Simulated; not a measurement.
**Relaxing YOF**

The calculation used DFT PBEsol, scalar-relativistic, plane waves, PAW. Run with 420 eV cutoff, 6×6×4 k-mesh, Gaussian smearing of 0.02 eV, no spin polarisation.

What was changed: biaxial strain in the a-b plane, c and atoms relaxed: +3.0 %.

Command:

```bash
dft run input.yaml --threads 1 --pin off --max-ram 2560MiB --backend cpu --events-out ev --progress --plain --runs-dir out
```

Input:

```yaml
crystal:
  lattice:
    - [3.9251980948, 0.0, 0.0]
    - [0.0, 3.9251980948, 0.0]
    - [0.0, 0.0, 5.323855551]
  atoms:
    - { symbol: "Y", position: [0.5, 0.0, 0.7093688118] }
    - { symbol: "Y", position: [0.0, 0.5, 0.2906311882] }
    - { symbol: O, position: [0.0, 0.0, 0.5] }
    - { symbol: O, position: [0.5, 0.5, 0.5] }
    - { symbol: F, position: [0.5, 0.5, 0.0] }
    - { symbol: F, position: [0.0, 0.0, 0.0] }
basis:
  ecutwfc: 420
kpoints:
  mp_grid: { grid: [6, 6, 4] }
hamiltonian:
  xc: pbesol
scf:
  occupations: { method: gaussian, width: 0.02 }
output:
  forces: true
  stress: true
  eigenvalues: true
relax:
  adjacent_minimum: "off"
  f_tol: 0.008
  max_steps: 40
  cell: { stress_tol: 0.015, fix: [a, b, gamma] }
```

F is the free energy. Steps run on the plane waves of an earlier cell, but the last one, and at times one on the way, on a freshly chosen basis, so a repeated geometry can differ a little in energy. The held parts of the cell keep their stress, so P needn't end at zero.

Steps:

```csv
step,F − F(1) (eV),largest force component (eV/Å),V (Å³/atom),P (GPa)
1,0.0000,0.106,13.671,-5.54
2,0.0018,0.090,13.766,-6.05
3,-0.0002,0.001,13.723,-5.82
4,-0.0016,0.001,13.723,-5.79
5,-0.0015,0.000,13.726,-5.82
6,-0.0015,0.000,13.726,-5.82
```

Relaxed structure:

```xyz
6
Lattice="3.9252 0.0000 0.0000 0.0000 3.9252 0.0000 0.0000 0.0000 5.3453" Properties=species:S:1:pos:R:3 pbc="T T T"
Y     1.9626    0.0000    3.7860
Y     0.0000    1.9626    1.5592
O     0.0000    0.0000    2.6726
O     1.9626    1.9626    2.6726
F     1.9626    1.9626    0.0000
F     0.0000    0.0000    0.0000
```

It takes space group P4/nmm (No. 129, tetragonal). The conventional cell has a = 3.925 Å, b = 3.925 Å, c = 5.345 Å, α = 90.00°, β = 90.00°, γ = 90.00°. Y (site symmetry 4mm) has 4 O at 2.26 Å and 4 F at 2.51 Å as nearest neighbours. O (site symmetry -4m2) has 4 Y at 2.26 Å as nearest neighbours. F (site symmetry -4m2) has 4 Y at 2.51 Å and 2 O at 2.67 Å and 4 F at 2.78 Å as nearest neighbours.

The run converged. Time: 28 s on 1 thread of Intel(R) Xeon(R) Processor @ 2.70GHz, with other jobs on the host, peak memory 0.41 GiB.